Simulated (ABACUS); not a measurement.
# NaCl (Fm-3m) in ABACUS: single point with TASK

Aim: the single point of NaCl with TASK.

Everything below comes from runs of ABACUS 3.10.1. Logs are shortened: lines on timing, memory, paths and dates and some standing lists are left out, and cuts for length are marked.

## (1) The crystal as given

Symmetry: Fm-3m, No. 225, cubic system. The conventional cell has a = 5.588 Å, b = 5.588 Å, c = 5.588 Å, α = 90.00°, β = 90.00°, γ = 90.00°. Cl (site symmetry m-3m) is surrounded by 6 Na at 2.79 Å. Na (site symmetry m-3m) has 6 Cl at 2.79 Å as nearest neighbours.

The cell is a database's computed one.

## (2) Single point, TASK

File INPUT:

```
INPUT_PARAMETERS
suffix              NaCl
calculation         scf
basis_type          pw
pseudo_dir          ./
symmetry            1
dft_functional      MGGA_X_TASK+LDA_C_PW
ecutwfc             103
pseudo_rcut         10
nspin               1
nbands              18
ks_solver           dav
smearing_method     fd
smearing_sigma      0.00367493
scf_thr             1e-08
scf_nmax            100
mixing_type         broyden
mixing_beta         0.7
cal_force           1
cal_stress          1
mixing_tau          1
out_chg             1
out_pot             2
out_elf             1
```

File STRU:

```
ATOMIC_SPECIES
Cl 35.4500 Cl_ONCV_PBE-1.2.upf
Na 22.9898 Na_ONCV_PBE-1.2.upf

LATTICE_CONSTANT
1.8897261246

LATTICE_VECTORS
0.0000000000 2.7940632177 2.7940632177
2.7940632177 0.0000000000 2.7940632177
2.7940632177 2.7940632177 0.0000000000

ATOMIC_POSITIONS
Direct

Cl
0.0
1
0.5000000000 0.5000000000 0.5000000000 1 1 1

Na
0.0
1
0.0000000000 0.0000000000 0.0000000000 1 1 1
```

File KPT:

```
K_POINTS
0
Gamma
5 5 5 0 0 0
```

Potentials or basis: SG15 ONCV 1.2 PBE, plane waves.

On the command line:

```bash
OMP_NUM_THREADS=1 mpirun -np 4 abacus > log
```

running log:

```text
ABACUS v3.10.1

               Atomic-orbital Based Ab-initio Computation at UStc

 ------------------------------------------------------------------------------------

 READING GENERAL INFORMATION
                           global_out_dir = OUT.NaCl/
                           global_in_card = INPUT
                               pseudo_dir = ./
[... 8 lines left out ...]

 READING ATOM TYPE 1
                               atom label = Cl
                      L=0, number of zeta = 1
                      L=1, number of zeta = 1
                      L=2, number of zeta = 1
             number of atom for this type = 1

 READING ATOM TYPE 2
                               atom label = Na
                      L=0, number of zeta = 1
                      L=1, number of zeta = 1
                      L=2, number of zeta = 1
             number of atom for this type = 1

                        TOTAL ATOM NUMBER = 2
DIRECT COORDINATES
    atom                   x                   y                   z     mag                  vx                  vy                  vz
taud_Cl1            0.5000000000        0.5000000000        0.5000000000  0.0000        0.0000000000        0.0000000000        0.0000000000
taud_Na1            0.0000000000        0.0000000000        0.0000000000  0.0000        0.0000000000        0.0000000000        0.0000000000

                          Volume (Bohr^3) = 294.398
                             Volume (A^3) = 43.6253

 Lattice vectors: (Cartesian coordinate: in unit of a_0)
                   +0            +2.79406            +2.79406
             +2.79406                  +0            +2.79406
             +2.79406            +2.79406                  +0
 Reciprocal vectors: (Cartesian coordinate: in unit of 2 pi/a_0)
            -0.178951           +0.178951           +0.178951
            +0.178951           -0.178951           +0.178951
            +0.178951           +0.178951           -0.178951
 The esolver type has been set to : ksdft_pw

                PAO radial cut off (Bohr) = 10

 Read in pseudopotential file is Cl_ONCV_PBE-1.2.upf
                     pseudopotential type = NC
          exchange-correlation functional = PBE
                 nonlocal core correction = 0
                        valence electrons = 7
                                     lmax = 1
                           number of zeta = 0
                     number of projectors = 4
                           L of projector = 0
                           L of projector = 0
                           L of projector = 1
                           L of projector = 1
 XC functional updated to : MGGA_X_TASK+LDA_C_PW
          exchange-correlation functional = MGGA_X_TASK+LDA_C_PW
                PAO radial cut off (Bohr) = 10

 Read in pseudopotential file is Na_ONCV_PBE-1.2.upf
                     pseudopotential type = NC
          exchange-correlation functional = PBE
                 nonlocal core correction = 0
                        valence electrons = 9
                                     lmax = 1
                           number of zeta = 0
                     number of projectors = 4
                           L of projector = 0
                           L of projector = 0
                           L of projector = 1
                           L of projector = 1
 XC functional updated to : MGGA_X_TASK+LDA_C_PW
          exchange-correlation functional = MGGA_X_TASK+LDA_C_PW
     initial pseudo atomic orbital number = 0

 SETUP THE ELECTRONS NUMBER
            electron number of element Cl = 7
      total electron number of element Cl = 7
            electron number of element Na = 9
      total electron number of element Na = 9
            AUTOSET number of electrons:  = 16
                           occupied bands = 8
                                   NBANDS = 18
                                   NLOCAL = 18

%%%%%%%%%%%%%%%%%%%%%%%%%%%%%%%%%%%%%%%%%%%%%%%%%%%%%%%%%%%%%%%%%%%%%%%%%%%%%%%%%%%%%%%%%%%%%%%%%%%%%%%%%%
 Warning: the number of valence electrons in pseudopotential > 1 for Na: [Ne] 3s1
 Pseudopotentials with additional electrons can yield (more) accurate outcomes, but may be less efficient.
 If you're confident that your chosen pseudopotential is appropriate, you can safely ignore this warning.
%%%%%%%%%%%%%%%%%%%%%%%%%%%%%%%%%%%%%%%%%%%%%%%%%%%%%%%%%%%%%%%%%%%%%%%%%%%%%%%%%%%%%%%%%%%%%%%%%%%%%%%%%%

 SETUP THE PLANE WAVE BASIS
 energy cutoff for charge/potential (unit:Ry) = 412
            fft grid for charge/potential = [ 50, 50, 50 ]
                        fft grid division = [ 1, 1, 1 ]
        big fft grid for charge/potential = [ 50, 50, 50 ]
                                     nbxx = 32500
                                     nrxx = 32500

 SETUP PLANE WAVES FOR CHARGE/POTENTIAL
                    number of plane waves = 41559
                         number of sticks = 1585
[... 39 lines left out ...]
                                    IBRAV = 3
                                  BRAVAIS = FACE CENTERED CUBIC
                       LATTICE CONSTANT A = 5.58813
Original cell was already a primitive cell.
                        ROTATION MATRICES = 48
              PURE POINT GROUP OPERATIONS = 48
                   SPACE GROUP OPERATIONS = 48
                              POINT GROUP = O_h
               POINT GROUP IN SPACE GROUP = O_h

 SETUP K-POINTS
                                    nspin = 1
                   Input type of k points = Monkhorst-Pack(Gamma)
                                   nkstot = 125
                       right hand lattice = 1
(for reciprocal lattice: )
                             BRAVAIS TYPE = 2
                     BRAVAIS LATTICE NAME = 02. Cubic I (body-centered)
                                    ibrav = 2
                       right hand lattice = 1
(for k-lattice: )
                             BRAVAIS TYPE = 2
                     BRAVAIS LATTICE NAME = 02. Cubic I (body-centered)
                                    ibrav = 2
                       right hand lattice = 1
                        ROTATION MATRICES = 48
                               nkstot_ibz = 10
K-POINTS REDUCTION ACCORDING TO SYMMETRY
     IBZ    DIRECT_X    DIRECT_Y    DIRECT_Z  WEIGHT  ibz2bz
       1  0.00000000  0.00000000  0.00000000  0.0080       0
       2  0.20000000  0.20000000  0.20000000  0.0640       1
       3  0.40000000  0.40000000  0.40000000  0.0640       2
       4  0.20000000  0.20000000  0.00000000  0.0480       6
       5  0.40000000  0.40000000  0.20000000  0.1920       7
       6 -0.40000000  0.40000000  0.40000000  0.1920       8
       7  0.40000000  0.20000000  0.20000000  0.0960       9
       8  0.40000000  0.40000000  0.00000000  0.0480      12
       9 -0.20000000  0.40000000  0.40000000  0.0960      13
      10 -0.40000000  0.40000000  0.20000000  0.1920      38

                               nkstot now = 10
[... K-POINTS DIRECT COORDINATES: 10 rows ...]

           k-point number in this process = 10
       minimum distributed K point number = 10
[... stars of the k points ...]

[... K-POINTS CARTESIAN COORDINATES: 10 rows ...]

[... K-POINTS DIRECT COORDINATES: 10 rows ...]

 SETUP PLANE WAVES FOR WAVE FUNCTIONS
     energy cutoff for wavefunc (unit:Ry) = 103
              fft grid for wave functions = [ 50, 50, 50 ]
                    number of plane waves = 6423
                         number of sticks = 451

 PARALLEL PW FOR WAVE FUNCTIONS
     PROC   COLUMNS(POT)             PW
        1            113           1607
        2            113           1606
        3            113           1606
        4            112           1604
 --------------- sum -------------------
        4            451           6423

 SETUP NONLOCAL PSEUDOPOTENTIALS IN PLANE WAVE BASIS
 Cl non-local projectors:
 projector 1 L=0
 projector 2 L=0
 projector 3 L=1
 projector 4 L=1
 Na non-local projectors:
 projector 1 L=0
 projector 2 L=0
 projector 3 L=1
 projector 4 L=1
      TOTAL NUMBER OF NONLOCAL PROJECTORS = 16

 Init Non-Local PseudoPotential table :
 Init Non-Local-Pseudopotential done.

                                     npwx = 1335

 -------------------------------------------
 SELF-CONSISTENT
 -------------------------------------------
                                 init_chg = atomic

 PW ALGORITHM --------------- ION=   1  ELEC=   1--------------------------------
 Notice: Threshold on eigenvalues was too large.
 hsover_error=0.16 > DRHO=0.0718944
 Origin diag ethr = 0.01
 New diag ethr = 0.00044934

 Density error is 0.0713943439094
                          Error Threshold = 0.000449339908851
----------------------------------------------------------
     Energy           Rydberg                 eV
----------------------------------------------------------
 E_KohnSham     -114.3944989718      -1556.4170058716
 E_Harris       -116.9083670612      -1590.6199359072
 E_Fermi        0.3239740373         4.4078929116
----------------------------------------------------------
[... 99 lines left out ...]
 Density error is 5.30554784747e-09
                          Error Threshold = 4.64762445714e-10
----------------------------------------------------------
     Energy           Rydberg                 eV
----------------------------------------------------------
 E_KohnSham     -114.3195758998      -1555.3976251813
 E_KS(sigma->0) -114.3195758998      -1555.3976251813
 E_Harris       -114.3191278711      -1555.3915294377
 E_band         -18.4884255190       -251.5479341065
 E_one_elec     -61.2138021845       -832.8565059534
 E_Hartree      33.3892968340        454.2846891553
 E_xc           -17.0503325683       -231.9816757245
 E_Ewald        -69.4447379810       -944.8441326588
 E_entropy(-TS) 0.0000000000         0.0000000000
 E_descf        0.0000000000         0.0000000000
 E_exx          0.0000000000         0.0000000000
 E_Fermi        0.4459298396         6.0671867264
----------------------------------------------------------

 charge density convergence is achieved
 final etot is -1555.3976252 eV
 EFERMI = 6.0671867264 eV
The vacuum level is 4.9640987898 eV

 STATE ENERGY(eV) AND OCCUPATIONS    NSPIN == 1
 1/10 kpoint (Cartesian) = 0.0000 0.0000 0.0000 (1262 pws)
       1       -53.7105      0.0160000
       2       -21.4544      0.0160000
       3       -21.4544      0.0160000
       4       -21.4544      0.0160000
       5       -12.6199      0.0160000
       6        2.38508      0.0160000
[... 98 lines left out ...]
       5       -12.1691       0.384000
       6       0.649481       0.384000
[... 10 lines left out ...]
      17        28.1628        0.00000
      18        28.5631        0.00000

[... levels at 4 further k points ...]

------------------------------------------------------------------------------------------
 TOTAL-FORCE (eV/Angstrom)
------------------------------------------------------------------------------------------
                       Cl1         0.0000000000         0.0000000000         0.0000000000
                       Na1         0.0000000000         0.0000000000         0.0000000000
------------------------------------------------------------------------------------------

----------------------------------------------------------------
 TOTAL-STRESS (KBAR)
----------------------------------------------------------------
      -501.6383197872        -0.0000000000         0.0000000000
        -0.0000000000      -501.6383197872         0.0000000000
        -0.0000000000         0.0000000000      -501.6383197872
----------------------------------------------------------------
 TOTAL-PRESSURE: -501.638320 KBAR

 --------------------------------------------
 !FINAL_ETOT_IS -1555.3976251813060117 eV
 --------------------------------------------
```

It took 31 s on 4 MPI ranks of Intel Xeon Platinum 8375C at 2.90GHz (Ice Lake), shared host; peak memory 0.28 GiB.

What came out:

| Quantity | Value |
| --- | --- |
| Free energy | -1555.3976 eV |
| Pressure | -50.2 GPa |
| Band gap on the k mesh | 10.04 eV, direct |

Levels at points of the mesh, in eV from the valence-band top:
```csv
k point,band 5,band 6,band 7,band 8,band 9,band 10,band 11,band 12
"(0.00, 0.00, 0.00)",-15.00,0.00,0.00,0.00,10.04,14.91,14.91,14.91
```

Caveat: the pressure on the cell as given is tens of GPa; the potentials were made for another functional, which shifts forces and pressure.
